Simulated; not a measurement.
**Zn: the effect of functional**

The system is Zn.

```
Zn
1.0
    -1.57943    1.57943    1.57943
     1.57943   -1.57943    1.57943
     1.57943    1.57943   -1.57943
Zn
1
Cartesian
  0.0000 0.0000 0.0000
```

This isn't the form of Zn at room conditions, which is hcp.

The cell isn't the ideal one: volume scaled by 1.02.

Alike in all runs:

| Item | Value |
| --- | --- |
| Program | unnamed code |
| Task | single point |
| Potentials or basis | all-electron LAPW, scalar-relativistic |
| Cutoff | 249 eV (chosen from the basis error) |
| Basis error allowed | 0.001 eV/atom |
| k mesh | 12 × 12 × 12 |
| Occupations | fermi-dirac, width 0.05 eV |
| Spin | no spin polarisation |

Q: One run gave: pressure -9.1 GPa. Which functional did it use?
A. PBEsol
B. r2SCAN
C. LDA

A: C.

```csv
functional,pressure (GPa)
LDA,-9.1
PBEsol,-6.1
r2SCAN,-6.0
```

Wall-clock times: PBEsol single point, 4.1 s; LDA single point, 4.4 s; r2SCAN single point, 5.4 s. They ran on one thread of Arm Neoverse V1. This isn't a like-for-like benchmark. The hosts were shared, and the program was a development build.
